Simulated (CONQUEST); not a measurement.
# CdO (Monteponite) under changes of volume

One of the cells (13.229 Å³/atom); the others are scaled copies at fixed shape and fractional positions:

```
Cd O
1.0
     3.34470    0.00000    0.00000
     0.00000    3.34470    0.00000
     0.00000    0.00000    4.73012
Cd O
2 2
Direct
  0.00000 0.00000 0.00000
  0.50000 0.50000 0.50000
  0.00000 0.00000 0.50000
  0.50000 0.50000 0.00000
```

- Program: CONQUEST 1.3
- Functional: PBEsol
- Potentials or basis: PseudoDojo NC PBEsol, DZP, grid of 36 × 36 × 60 points
- k mesh: 8 × 8 × 6
- Occupations: fermi-dirac, width 0.05 eV
- Spin: no spin polarisation

| volume (Å³/atom) | energy over the lowest point (meV/atom) | pressure (GPa) |
| --- | --- | --- |
| 12.191 | ? | ? |
| 12.710 | 5.04 | 4.3 |
| 13.229 | 0.00 | -1.1 |
| 13.488 | 4.45 | -3.9 |
| 13.748 | 12.62 | -6.1 |

**Question.** What does the run at 12.191 Å³/atom give?

**Answer.** Energy over the lowest point 30.95 meV/atom; pressure 12.5 GPa.

Worked out: A Birch-Murnaghan fit of order 2 (a polynomial in V^(-2/3)) to the other rows has its minimum at 13.10 Å³/atom with B0 = V·E''(V) = 143 GPa. It gives 31.41 meV/atom at 12.191 Å³/atom, against the run's 30.95, and -dE/dV = 11.9 GPa, against 12.5.

Energies are extrapolated to zero smearing.

Caveats: the basis of atomic orbitals isn't converged, which shifts pressures, moduli and gaps; the run breaks the cell's symmetry a little.

Run times: 5 timed runs behind this (PBEsol equation of state) needed 70 to 98 s of wall time each (median 72 s), on one thread of Intel Xeon Platinum 8488C (Sapphire Rapids). Launch command: `Conquest`. The hosts were shared, so the times are rough.
